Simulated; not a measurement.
A plane-wave DFT run (scalar-relativistic PAW potentials unless the input names others): input and command.

```yaml
crystal:
  lattice:
    - [0.0, 2.6956551201, 2.6956551201]
    - [2.6956551201, 0.0, 2.6956551201]
    - [2.6956551201, 2.6956551201, 0.0]
  atoms:
    - { symbol: Ga, position: [0.0, 0.0, 0.0] }
    - { symbol: P, position: [0.75, 0.75, 0.75] }
basis:
  ecutwfc: 420
kpoints:
  mp_grid: { grid: [8, 8, 8] }
hamiltonian:
  xc: lda
scf:
  occupations: { method: gaussian, width: 0.02 }
  mixing: { algorithm: anderson, beta: 0.005, ndim: 1 }
  max_iter: 50
output:
  forces: true
  eigenvalues: true
  stress: true
```

```bash
dft run input.yaml --threads 4 --pin off --max-ram 8192MiB --backend cpu --events-out ev --progress --plain --runs-dir out
```

Abridged log:
```
Pseudopotentials: kind: paw
Pseudopotential: Ga, paw, valence charge 13, recommended cutoff 420 eV (normal)
Pseudopotential: P, paw, valence charge 5, recommended cutoff 420 eV (normal)
Functional definition: SPW92
Crystal: 2 atoms, lattice volume = 39.176 Å³
Basis set: ecut = 420 eV, 749 PW (Γ)
Bands: 13, of which v1, the nominal top of the filled ones, is band 9 counted from 1 (8 counted from 0)
Symmetry: 24 space group operations
Space group: F-43m (ITA 216), of the structure as read, at distance tolerance 3.4e-5 Å
k-points: 29 of 512 (time reversal used)
Initial density: superposition of atomic densities (neutral atoms: chi_scale 0, normalization atom), corrected by the library's trained network
Initial wavefunctions: pseudopotential atomic-orbital guess
Functional: x = slater, c = lda
SCF iter   1: F=—  HF=-4433.771591 eV  |F-HF|=—  |Δ(HF+E_count)|=         —  Δρ=6.38e-3  dr2=1.57e-2  ethr=1.77e-3  ⟨swp⟩=6.3  Hψ=2554  notcnv=0
SCF iter   2: F=—  HF=-4433.770459 eV  |F-HF|=—  |Δ(HF+E_count)|=   1.13e-3  Δρ=6.87e-3  dr2=1.58e-2  ethr=8.72e-5  ⟨swp⟩=1.8  Hψ=672  notcnv=0
SCF iter   3: F=—  HF=-4433.770409 eV  |F-HF|=—  |Δ(HF+E_count)|=   5.08e-5  Δρ=6.83e-3  dr2=1.55e-2  ethr=8.72e-5  ⟨swp⟩=1.1  Hψ=381  notcnv=0
SCF iter   4: F=—  HF=-4433.770337 eV  |F-HF|=—  |Δ(HF+E_count)|=   7.19e-5  Δρ=6.79e-3  dr2=1.54e-2  ethr=8.64e-5  ⟨swp⟩=1.2  Hψ=385  notcnv=0
SCF iter   5: F=—  HF=-4433.770284 eV  |F-HF|=—  |Δ(HF+E_count)|=   5.30e-5  Δρ=6.75e-3  dr2=1.52e-2  ethr=8.57e-5  ⟨swp⟩=1.2  Hψ=382  notcnv=0
SCF iter   6: F=—  HF=-4433.770227 eV  |F-HF|=—  |Δ(HF+E_count)|=   5.71e-5  Δρ=6.71e-3  dr2=1.51e-2  ethr=8.44e-5  ⟨swp⟩=1.2  Hψ=389  notcnv=0
SCF iter   7: F=—  HF=-4433.770163 eV  |F-HF|=—  |Δ(HF+E_count)|=   6.40e-5  Δρ=6.67e-3  dr2=1.49e-2  ethr=8.38e-5  ⟨swp⟩=1.3  Hψ=398  notcnv=0
SCF iter   8: F=—  HF=-4433.770099 eV  |F-HF|=—  |Δ(HF+E_count)|=   6.34e-5  Δρ=6.64e-3  dr2=1.47e-2  ethr=8.26e-5  ⟨swp⟩=1.2  Hψ=388  notcnv=0
   ...
SCF iter  29: F=—  HF=-4433.769073 eV  |F-HF|=—  |Δ(HF+E_count)|=   4.02e-5  Δρ=5.90e-3  dr2=1.16e-2  ethr=6.53e-5  ⟨swp⟩=1.3  Hψ=386  notcnv=0
SCF iter  30: F=—  HF=-4433.769026 eV  |F-HF|=—  |Δ(HF+E_count)|=   4.63e-5  Δρ=5.87e-3  dr2=1.15e-2  ethr=6.46e-5  ⟨swp⟩=1.1  Hψ=380  notcnv=0
SCF iter  31: F=—  HF=-4433.768987 eV  |F-HF|=—  |Δ(HF+E_count)|=   3.98e-5  Δρ=5.84e-3  dr2=1.14e-2  ethr=6.38e-5  ⟨swp⟩=1.0  Hψ=377  notcnv=0
SCF iter  32: F=—  HF=-4433.768931 eV  |F-HF|=—  |Δ(HF+E_count)|=   5.59e-5  Δρ=5.81e-3  dr2=1.12e-2  ethr=5.56e-6  ⟨swp⟩=2.1  Hψ=1447  notcnv=0
Mixer restart at iter 32: flushing history
iteration 32: the SCF's residuals had fallen too slowly under its mixing. It goes on by minimising its free energy, and can end on another state than longer mixing would; under `scf.algorithm: density_mixing` no SCF does so, but by `scf.convergence.dm_fallback`
SCF iter  33: F=—  HF=-4433.765977 eV  |F-HF|=—  |Δ(HF+E_count)|=   2.95e-3  Δρ=1.36e-3  dr2=6.79e-4  ethr=5.56e-6  ⟨swp⟩=3.4  Hψ=3840  notcnv=0
SCF iter  34: F=—  HF=-4433.765550 eV  |F-HF|=—  |Δ(HF+E_count)|=   4.27e-4  Δρ=1.29e-4  dr2=9.68e-6  ethr=3.77e-6  ⟨swp⟩=3.3  Hψ=2072  notcnv=0
SCF iter  35: F=-4433.765545 eV  HF=-4433.765545 eV  |F-HF|=7.61e-10  |Δ(HF+E_count)|=   4.89e-6  Δρ=2.24e-6  dr2=1.89e-9  ethr=5.56e-10  ⟨swp⟩=5.0  Hψ=1922  notcnv=0
SCF iter  36: F=-4433.765545 eV  HF=-4433.765545 eV  |F-HF|=7.56e-10  |Δ(HF+E_count)|=  4.37e-11  Δρ=2.23e-6  dr2=1.89e-9  ethr=1.05e-11  ⟨swp⟩=2.4  Hψ=1508  notcnv=0
SCF 1 converged in 36 iterations: F = -4433.765545 eV  dr2 = 1.89e-9
SCF converged after 36 iterations
Free energy (F): -4433.765545 eV
Harris-Foulkes:  -4433.765545 eV  (|F-HF|=7.56e-10)
Internal energy: -4433.765545 eV  (E = F + TS)
E sigma→0 (E₀):  -4433.765545 eV
Fermi energy:    7.976920 eV
--- Forces (eV/Å), atoms counted from 1 ---
  atom   1  Ga     0.00000000     0.00000000     0.00000000
  atom   2  P      0.00000000     0.00000000     0.00000000
--- Stress (GPa, compression-positive) ---
       -0.005114       0.000000       0.000000
        0.000000      -0.005114       0.000000
        0.000000       0.000000      -0.005114
  P = ⅓ Tr σ = -0.0051 GPa (-0.051 kbar)
```

One setting here is unusual or wrong in general: mixing far too weak (scf.mixing: not typed → {"algorithm": "anderson", "beta": 0.005, "ndim": 1}). For this cell it did little harm to the result: the run converged in 36 SCF iterations with an energy at zero smearing within 0.01 meV/atom of the reference's, pressure -0.01 GPa, largest force 0.000 eV/Å, gap on the mesh 1.43 eV. A reference run on usual settings, whose relaxation ended at this geometry, converged, and the end of its own relaxation has pressure -0.01 GPa, largest force 0.000 eV/Å, gap on the mesh 1.43 eV.

The run took 3.1 s on 4 threads of Intel(R) Xeon(R) Processor @ 2.70GHz, on a shared host, peak memory 0.36 GiB.